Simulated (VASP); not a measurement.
# RbCl (Pm-3m) in VASP: further runs, part 2 of 3

VASP 6.6.1. Earlier steps stand in the parts before.

## Step 4: Berry-phase polarisation, RPBE+D3(BJ)

Input file INCAR:

```
SYSTEM = RbCl
PREC     = Accurate       ! precision mode
ENCUT    = 520            ! plane-wave cutoff, eV
EDIFF    = 1E-7           ! SCF threshold, eV
ISMEAR   = 0              ! smearing method
SIGMA    = 0.1            ! smearing width, eV
LREAL    = .FALSE.        ! projectors in reciprocal space
LASPH    = .TRUE.         ! aspherical terms in the spheres
NELM     = 60             ! most SCF steps
ALGO     = Normal         ! electronic algorithm
ISIF     = 2              ! what is computed and relaxed
LWAVE    = .FALSE.        ! write WAVECAR
LCHARG   = .FALSE.        ! write CHGCAR
GGA      = RP             ! functional
IVDW     = 12             ! dispersion correction
LCALCPOL = .TRUE.
```

Input file KPOINTS:

```
Automatic mesh
0
G
  7 7 7
  0 0 0
```

Input file POSCAR:

```
RbCl
1.0
    3.9359705100      0.0000000000      0.0000000000
    0.0000000000      3.9359705100      0.0000000000
    0.0000000000      0.0000000000      3.9359705100
Rb Cl
1 1
Direct
    0.0000000000      0.0000000000      0.0000000000
    0.5000000000      0.5000000000      0.5000000000
```

Potentials or basis: VASP PAW PBE potentials, release 64 (Rb_sv, Cl).

On the command line:

```sh
$ cat potpaw_PBE.64/Rb_sv/POTCAR potpaw_PBE.64/Cl/POTCAR > POTCAR
$ mpirun -np 1 vasp_std > vasp.out
```

OUTCAR:

```text
SYSTEM = RbCl
   PREC = Accurate
   ENCUT = 520
   EDIFF = 1E-7
   ISMEAR = 0
   LREAL = .FALSE.
   LASPH = .TRUE.
   NELM = 60
   ISIF = 2
   GGA = RP
   IVDW = 12
 IVDW          = 12

 ion  position               nearest neighbor table
   1  0.000  0.000  0.000-   2 3.41   2 3.41   2 3.41   2 3.41   2 3.41   2 3.41   2 3.41   2 3.41

   2  0.500  0.500  0.500-   1 3.41   1 3.41   1 3.41   1 3.41   1 3.41   1 3.41   1 3.41   1 3.41

  LATTYP: Found a simple cubic cell.
 ALAT       =     3.9359705100

  Lattice vectors:

 A1 = (   3.9359705100,   0.0000000000,   0.0000000000)
 A2 = (   0.0000000000,   3.9359705100,   0.0000000000)
 A3 = (   0.0000000000,   0.0000000000,   3.9359705100)

Analysis of symmetry for initial positions (statically):
=====================================================================
 Subroutine PRICEL returns:
 Original cell was already a primitive cell.

 Routine SETGRP: Setting up the symmetry group for a
 simple cubic supercell.

 Subroutine GETGRP returns: Found 48 space group operations
 (whereof 48 operations were pure point group operations)
 out of a pool of 48 trial point group operations.

The static configuration has the point symmetry O_h .

Analysis of symmetry for dynamics (positions and initial velocities):
=====================================================================
 Subroutine PRICEL returns:
 Original cell was already a primitive cell.

 Routine SETGRP: Setting up the symmetry group for a
 simple cubic supercell.

 Subroutine GETGRP returns: Found 48 space group operations
 (whereof 48 operations were pure point group operations)
 out of a pool of 48 trial point group operations.

The dynamic configuration has the point symmetry O_h .

 Subroutine INISYM returns: Found 48 space group operations
 (whereof 48 operations are pure point group operations),
 and found     1 'primitive' translations

----------------------------------------------------------------------------------------

                                     Primitive cell

  volume of cell :      60.9755

  direct lattice vectors                    reciprocal lattice vectors
     3.935970510  0.000000000  0.000000000     0.254066944  0.000000000  0.000000000
     0.000000000  3.935970510  0.000000000     0.000000000  0.254066944  0.000000000
     0.000000000  0.000000000  3.935970510     0.000000000  0.000000000  0.254066944

  length of vectors
     3.935970510  3.935970510  3.935970510     0.254066944  0.254066944  0.254066944

  position of ions in fractional coordinates (direct lattice)
     0.000000000  0.000000000  0.000000000
     0.500000000  0.500000000  0.500000000

  ion indices of the primitive-cell ions
   primitive index   ion index
                 1           1
                 2           2

----------------------------------------------------------------------------------------

 KPOINTS: Automatic mesh

Automatic generation of k-mesh.
 Grid dimensions read from file:
 generate k-points for:    7    7    7

 Generating k-lattice:

  Cartesian coordinates                     Fractional coordinates (reciprocal lattice)
     0.036295278  0.000000000  0.000000000     0.142857143  0.000000000  0.000000000
     0.000000000  0.036295278  0.000000000     0.000000000  0.142857143  0.000000000
     0.000000000  0.000000000  0.036295278     0.000000000  0.000000000  0.142857143
[... 40 lines left out ...]
   NGX,Y,Z   is equivalent  to a cutoff of  12.67, 12.67, 12.67 a.u.
   NGXF,Y,Z  is equivalent  to a cutoff of  25.34, 25.34, 25.34 a.u.
 SYSTEM =  RbCl
   PREC   = accura    normal or accurate (medium, high low for compatibility)
   ISTART =      0    job   : 0-new  1-cont  2-samecut
   ICHARG =      2    charge: 1-file 2-atom 10-const
   ISPIN  =      1    spin polarized calculation?
   LNONCOLLINEAR =      F non collinear calculations
   LSORBIT =      F    spin-orbit coupling
   LASPH  =      T    aspherical Exc in radial PAW
   ENCUT  =  520.0 eV  38.22 Ry    6.18 a.u.   7.32  7.32  7.32*2*pi/ulx,y,z
   NELM   =     60;   NELMIN=  2; NELMDL= -5     # of ELM steps
   EDIFF  = 0.1E-06   stopping-criterion for ELM
   LREAL  =      F    real-space projection
   EDIFFG = 0.1E-05   stopping-criterion for IOM
   NSW    =      0    number of steps for IOM
   IBRION =     -1    ionic relax: 0-MD 1-quasi-New 2-CG
   NFREE  =      0    steps in history (QN), initial steepest desc. (CG)
   ISIF   =      2    stress and relaxation
   ISYM   =      2    0-nonsym 1-usesym 2-fastsym
   POTIM  = 0.5000    time-step for ionic-motion
   TEBEG  =    0.0;   TEEND  =   0.0 temperature during run
   PSTRESS=    0.0 pullay stress
   NELECT =      16.0000    total number of electrons
   NUPDOWN=      -1.0000    fix difference up-down
   EMIN   =  10.00;   EMAX   =-10.00  energy-range for DOS
   EFERMI =   0.00;   METHOD = LEGACY
   ISMEAR =     0;   SIGMA  =   0.10  broadening in eV -4-tet -1-fermi 0-gaus
   EFERMI_NEDOS =   21; number of points for ismear=-14 and -15
   IALGO  =     38    algorithm
   IMIX   =      4    mixing-type and parameters
     AMIX     =   0.40;   BMIX     =  1.00
     AMIX_MAG =   1.60;   BMIX_MAG =  1.00
  volume/ion in A,a.u.               =      30.49       205.74
  Fermi-wavevector in a.u.,A,eV,Ry     =   1.048085  1.980593 14.945745  1.098481
  Thomas-Fermi vector in A             =   2.182992
   LORBIT       =      0    0 simple, 1 ext, 2 COOP (PROOUT), +10 PAW based schemes
   GGA     = RP    functional components
   LHFCALC =     F    Hartree Fock is set to
   AEXX    =    0.0000 exact exchange contribution
   IVDW    =    12    specifies the selected vdW correction
   LEPSILON=     F    determine dielectric tensor
   LRPA    =     F    only Hartree local field effects (RPA)
   LRPA       =     F
 non-spin polarized calculation
 Gauss-broadening in eV      SIGMA  =   0.10
  energy-cutoff  :      520.00
  volume of cell :       60.98
 maximum number of plane-waves:      1659
 NGX is ok and might be reduce to    30
   NGX = 15   NGY = 15   NGZ = 15

 number of electron      15.9999996 magnetization

 Free energy of the ion-electron system (eV)
  ---------------------------------------------------
  ext. energy  EPLUGINS =         0.00000000
  ---------------------------------------------------
  free energy    TOTEN  =        -6.11976282 eV

  energy without entropy =       -6.11976282  energy(sigma->0) =       -6.11976282

 E-fermi :  -0.1872     XC(G=0):  -7.8267

 val. band max:       -0.6253352968   @ k =   0.4286   0.4286   0.0000
 cond. band min:       4.6912849338   @ k =   0.0000   0.0000   0.0000
 fundamental gap:      5.3166202307
 Fermi energy:        -0.1871838174

 k-point     1 :       0.0000    0.0000    0.0000
  band No.  band energies     occupation
      1     -25.2112      2.00000
      2     -12.9912      2.00000
      3      -9.1368      2.00000
      4      -9.1368      2.00000
      5      -9.1368      2.00000
      6      -0.6960      2.00000
      7      -0.6960      2.00000
      8      -0.6960      2.00000
      9       4.6913      0.00000
     10       5.8634      0.00000
     11       5.8634      0.00000
     12      10.4408      0.00000
[... 271 lines left out ...]
 k-point    20 :       0.4286    0.4286    0.4286
  band No.  band energies     occupation
      1     -25.1198      2.00000
      2     -12.7085      2.00000
      3      -9.4410      2.00000
      4      -9.4325      2.00000
      5      -9.4325      2.00000
      6      -1.7208      2.00000
      7      -1.7208      2.00000
      8      -1.6573      2.00000
      9       8.4393      0.00000
     10       8.9309      0.00000
     11       8.9309      0.00000
     12       9.5158      0.00000

------------------------ aborting loop because EDIFF is reached ----------------------------------------

            Ionic dipole moment: p[ion]=(   -13.77590   -13.77590   -13.77590 ) |e| Angst

 Total electronic dipole moment: p[elc]=(    -0.00000    -0.00000     0.00000 ) |e| Angst

 Edisp (eV)   -2.31148

 E8    (eV) :    -1.6159

  FORCE on cell =-STRESS in cart. coord.  units (eV):
  Direction    XX          YY          ZZ          XY          YZ          ZX
  --------------------------------------------------------------------------------------
  -------------------------------------------------------------------------------------
  Total      -2.86488    -2.86488    -2.86488     0.00000     0.00000     0.00000
  in kB     -75.27697   -75.27697   -75.27697     0.00000     0.00000     0.00000
  external pressure =      -75.28 kB  Pullay stress =        0.00 kB

 VOLUME and BASIS-vectors are now :
 -----------------------------------------------------------------------------
  energy-cutoff  :      520.00
  volume of cell :       60.98
      direct lattice vectors                 reciprocal lattice vectors
     3.935970510  0.000000000  0.000000000     0.254066944  0.000000000  0.000000000
     0.000000000  3.935970510  0.000000000     0.000000000  0.254066944  0.000000000
     0.000000000  0.000000000  3.935970510     0.000000000  0.000000000  0.254066944

 POSITION                                       TOTAL-FORCE (eV/Angst)
 -----------------------------------------------------------------------------------
      0.00000      0.00000      0.00000         0.000000      0.000000      0.000000
      1.96799      1.96799      1.96799         0.000000      0.000000      0.000000
 -----------------------------------------------------------------------------------
    total drift:                                0.000000      0.000000     -0.000000

  FREE ENERGIE OF THE ION-ELECTRON SYSTEM (eV)
  ---------------------------------------------------
  free  energy   TOTEN  =        -8.4312441864 eV

  energy  without entropy=       -8.4312441864  energy(sigma->0) =       -8.43124419
```

It took 32 s on 1 thread of Intel Xeon Platinum 8488C (Sapphire Rapids), shared host; peak memory 0.2 GiB.

What came out:

| Quantity | Value |
| --- | --- |
| Dispersion energy per atom | -1.156 eV |

Dipole moments of the cell (e·Å, modulo the quantum): ionic -13.776, -13.776, -13.776; electronic 0.000, 0.000, 0.000

Caveat: the PAW data sets were made with another functional, which shifts forces and pressure a little.

## Step 5: Band structure, r2SCAN0+D4

Input file POSCAR:

```
RbCl
3.936
    0.999992507622      0.000000000000      0.000000000000
    0.000000000000      0.999992507622      0.000000000000
    0.000000000000      0.000000000000      0.999992507622
Rb Cl
1 1
Direct
    0.0000000000      0.0000000000      0.0000000000
    0.5000000000      0.5000000000      0.5000000000
```

Input file INCAR.step1:

```
PREC = Accurate ; ENCUT = 500
EDIFF = 1E-5 ; ISMEAR = -1
SIGMA = 0.02 ; LREAL = False
LASPH = True ; NELM = 100
ALGO = Normal ; ISIF = 2
LWAVE = True ; LCHARG = False
NBANDS = 14 ; GGA = PE
```

Input file INCAR.step2:

```
PREC = Accurate ; ENCUT = 500
EDIFF = 1E-6 ; ISMEAR = -1
SIGMA = 0.02 ; LREAL = False
LASPH = True ; NELM = 100
ALGO = Normal ; ISIF = 2
LWAVE = False ; LCHARG = False
METAGGA = R2SCAN ; LHFCALC = True
AEXX = 0.25 ; LMIXTAU = True
PRECFOCK = Fast ; HFRCUT = -1
IVDW = 13 ; VDW_S6 = 1.0
VDW_S8 = 0.8992 ; VDW_A1 = 0.4778
VDW_A2 = 5.8779 ; NBANDS = 14
ISTART = 1
```

Input file KPOINTS:

```
Automatic mesh
0
Gamma
  4 4 4
```

Input file KPOINTS_OPT:

```
path GXMGRX,MR
8
line-mode
reciprocal
 0.0000000000  0.0000000000  0.0000000000  G
 0.0000000000  0.5000000000  0.0000000000  X

 0.0000000000  0.5000000000  0.0000000000  X
 0.5000000000  0.5000000000  0.0000000000  M

 0.5000000000  0.5000000000  0.0000000000  M
 0.0000000000  0.0000000000  0.0000000000  G

 0.0000000000  0.0000000000  0.0000000000  G
 0.5000000000  0.5000000000  0.5000000000  R

 0.5000000000  0.5000000000  0.5000000000  R
 0.0000000000  0.5000000000  0.0000000000  X

 0.5000000000  0.5000000000  0.0000000000  M
 0.5000000000  0.5000000000  0.5000000000  R
```

Potentials or basis: VASP PAW PBE potentials, release 64 (Rb_pv, Cl).

On the command line:

```sh
$ cat potpaw_PBE.64/Rb_pv/POTCAR potpaw_PBE.64/Cl/POTCAR > POTCAR
$ cp INCAR.step1 INCAR
$ mpirun -np 1 vasp_std > vasp.out
$ cp INCAR.step2 INCAR
$ mpirun -np 1 vasp_std > vasp.out
```

OUTCAR:

```text
PREC = Accurate
   ENCUT = 500
   EDIFF = 1E-6
   ISMEAR = -1
   LREAL = False
   LASPH = True
   NELM = 100
   ISIF = 2
   METAGGA = R2SCAN
   LHFCALC = True
   AEXX = 0.25
   PRECFOCK = Fast
   IVDW = 13
   ISTART = 1

 ion  position               nearest neighbor table
   1  0.000  0.000  0.000-   2 3.41   2 3.41   2 3.41   2 3.41   2 3.41   2 3.41   2 3.41   2 3.41

   2  0.500  0.500  0.500-   1 3.41   1 3.41   1 3.41   1 3.41   1 3.41   1 3.41   1 3.41   1 3.41

[... 354 lines left out ...]
------------------------ aborting loop because EDIFF is reached ----------------------------------------

  DFT-D4 for vdW energy calculation

  Edisp (eV):   -0.11492

  FORCE on cell =-STRESS in cart. coord.  units (eV):
  Direction    XX          YY          ZZ          XY          YZ          ZX
  --------------------------------------------------------------------------------------
  -------------------------------------------------------------------------------------
  Total      -0.07625    -0.07625    -0.07625    -0.00000     0.00000     0.00000
  in kB      -2.00351    -2.00351    -2.00351    -0.00000     0.00000     0.00000
  external pressure =       -2.00 kB  Pullay stress =        0.00 kB

 VOLUME and BASIS-vectors are now :
 -----------------------------------------------------------------------------
  energy-cutoff  :      500.00
  volume of cell :       60.98
      direct lattice vectors                 reciprocal lattice vectors
     3.935970510  0.000000000  0.000000000     0.254066944  0.000000000  0.000000000
     0.000000000  3.935970510  0.000000000     0.000000000  0.254066944  0.000000000
     0.000000000  0.000000000  3.935970510     0.000000000  0.000000000  0.254066944

 POSITION                                       TOTAL-FORCE (eV/Angst)
 -----------------------------------------------------------------------------------
      0.00000      0.00000      0.00000         0.000000      0.000000      0.000000
      1.96799      1.96799      1.96799         0.000000      0.000000      0.000000
 -----------------------------------------------------------------------------------
    total drift:                               -0.000000      0.000000      0.000000

  FREE ENERGIE OF THE ION-ELECTRON SYSTEM (eV)
  ---------------------------------------------------
  free  energy   TOTEN  =       -21.6017847078 eV

  energy  without entropy=      -21.6017847078  energy(sigma->0) =      -21.60178471
```

Run time: 8 min. Hardware: 1 thread of Intel Xeon Platinum 8488C (Sapphire Rapids), shared host; peak memory 0.2 GiB.

Results:

```yaml
Free_energy: -21.6018 eV
Pressure: -0.2 GPa
Band_gap_on_the_k_mesh: 7.47 eV, indirect (least direct gap 7.58 eV)
Band_gap_along_the_path: 7.47 eV, indirect (least direct gap 7.58 eV)
Dispersion_energy_per_atom: -0.057 eV
```

Levels at the corners of the path, in eV from the valence-band top:
```tsv
point	band 5	band 6	band 7	band 8	band 9	band 10
Γ	-0.10	-0.10	-0.10	7.47	8.65	8.65
X	-1.63	-0.22	-0.22	10.13	10.82	10.95
X	-1.63	-0.22	-0.22	10.13	10.82	10.95
M	-0.92	-0.92	0.00	8.67	9.50	11.59
M	-0.92	-0.92	0.00	8.67	9.50	11.59
Γ	-0.10	-0.10	-0.10	7.47	8.65	8.65
Γ	-0.10	-0.10	-0.10	7.47	8.65	8.65
R	-1.32	-1.32	-1.32	12.32	12.32	12.32
R	-1.32	-1.32	-1.32	12.32	12.32	12.32
X	-1.63	-0.22	-0.22	10.13	10.82	10.95
M	-0.92	-0.92	0.00	8.67	9.50	11.59
R	-1.32	-1.32	-1.32	12.32	12.32	12.32
```

Caveat: the PAW data sets were made with another functional, which shifts forces and pressure a little.

[end of part 2 of 3]
